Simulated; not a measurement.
Property card for GeSe2

Theory: DFT PBE, scalar-relativistic, plane waves, PAW.

Settings: cutoff 420 eV, Γ-centred mesh 6×6×6 on the computed 6-atom cell, Gaussian smearing of 0.02 eV; no spin polarisation.

The structure is relaxed at this level of theory with its symmetry kept. This form isn't the usual stable structure of the compound.

```cif
data_structure
_symmetry_space_group_name_H-M 'P 1'
_symmetry_Int_Tables_number 1
_cell_length_a 6.4571
_cell_length_b 6.4571
_cell_length_c 6.4571
_cell_angle_alpha 123.954
_cell_angle_beta 123.954
_cell_angle_gamma 83.278
_cell_volume 177.65
loop_
_atom_site_label
_atom_site_type_symbol
_atom_site_fract_x
_atom_site_fract_y
_atom_site_fract_z
_atom_site_occupancy
Ge1 Ge 0.50000 0.50000 0.00000 1
Ge2 Ge 0.25000 0.75000 0.50000 1
Se1 Se 0.37503 0.85872 0.98372 1
Se2 Se 0.14128 0.12500 0.51631 1
Se3 Se 0.87500 0.39130 0.01628 1
Se4 Se 0.60870 0.62497 0.48369 1
```

| Quantity | Value |
| --- | --- |
| Space group | I-42d (No. 122) |
| Volume per atom | 199.8 bohr³ |
| Formation energy from the elements' standard states (uncorrected) | -0.259 eV/atom |
| Kohn–Sham band gap | 1.62 eV |
| Löwdin character of the top 1 eV of the valence band | Se 4p 95 % |
| Löwdin character of the lowest 1 eV of the conduction band | Se 4p 61 %, Ge 4s 27 % |
| Bader charges (e) | Ge (2 in the cell) 0.91, Se (4 in the cell) -0.46 |

Cost: 3 timed runs behind this (inputs of 2 to 6 atoms) needed 1.4 s to 2 min of wall time each, on 1 to 2 threads of Arm Neoverse V2 (where recorded). For example: PBE single point, 2 min on 2 threads. Launch command of the longest: `dft run input.yaml --threads 2 --pin off --max-ram 5120MiB --backend cpu --events-out ev --progress --plain --runs-dir out`. Some hosts were shared, and the program was a development build.
